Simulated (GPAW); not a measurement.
Runs of GPAW 26.7.0 on Si2Mo. Symmetry: I4/mmm, No. 139, tetragonal system. The conventional cell has a = 3.200 Å, b = 3.200 Å, c = 7.861 Å, α = 90.00°, β = 90.00°, γ = 90.00°. Around Mo (site symmetry 4/mmm) lie 10 Si at 2.62 Å. Si (site symmetry 4mm) has 5 Si at 2.61 to 2.63 Å and 5 Mo at 2.62 Å as nearest neighbours. 

```tsv
task	level	potentials or basis	cell	k mesh	cutoff (eV)	smearing	convergence	supercell	supercell k mesh	displacement	relaxed first	mesh quality	gap on the mesh (eV)	pressure (GPa)	largest force (eV/Å)
single point	PBE	GPAW PAW data sets (gpaw-data 1.2.1), pw	as given	12 × 12 × 12	600	gaussian 0.023 eV	-	-	-	-	-	not flagged	none	2.8	0.26
phonons	AM05	PAW data sets generated in the run's folder for this functional, pw	relaxed	10 × 10 × 10	510	fermi-dirac 0.05 eV	density=1e-06 eigenstates=1e-09	1 × 1 × 1	10 × 10 × 10	0.01	cell	not flagged	none	0.0	-
single point	PBE	GPAW PAW data sets (gpaw-data 1.2.1), pw	as given	12 × 12 × 12	600	gaussian 0.021 eV	-	-	-	-	-	not flagged	none	2.8	0.26
single point	PBE	GPAW PAW data sets (gpaw-data 1.2.1), pw	as given	12 × 12 × 12	600	gaussian 0.027 eV	-	-	-	-	-	not flagged	none	2.8	0.26
single point	PBE	GPAW PAW data sets (gpaw-data 1.2.1), pw	as given	12 × 12 × 12	600	fermi-dirac 0.05 eV	-	-	-	-	-	not flagged	none	2.8	0.26
single point	PBE	GPAW PAW data sets (gpaw-data 1.2.1), pw	as given	12 × 12 × 12	600	gaussian 0.03 eV	-	-	-	-	-	not flagged	none	2.8	0.26
band structure	BLYP	PAW data sets generated in the run's folder for this functional, pw	as given	12 × 12 × 12	600	fermi-dirac 0.05 eV	-	-	-	-	-	not flagged	-	11.5	(a)
relaxation of cell and atoms	PBE+D3	GPAW PAW data sets (gpaw-data 1.2.1), pw	relaxed	7 × 7 × 7	600	fermi-dirac 0.05 eV	-	-	-	-	-	coarse	none	0.0	-
```

Alike in all rows: no spin polarisation.

Fill in the values left out.

(a) 0.31.

Caveats: some runs use coarse meshes; the cutoff is short for stress and forces, so pressures can be off by a GPa or more (some runs); the real-space grid changes only in steps as the cell moves (some runs); pairwise dispersion overbinds metals, which lowers pressure and volume (some runs).

A k mesh can miss the band edges, and the runs leave out spin-orbit coupling on Mo.

A gap of «none» marks a metal or a gap under the smearing width.

Not every run made on this cell is shown here.

Wall-clock times: PBE+D3 cell relaxation (3 atoms), 2.6 min; PBE single point (5 runs, 3 atoms), 97 s to 2.7 min each; BLYP band structure (3 atoms), 3.7 min; AM05 phonon run, 16 min. They ran on one thread of various AMD EPYC, Arm Neoverse and Intel Xeon processors. Each time covers all that its run computed. The hosts were shared, so the times are rough.
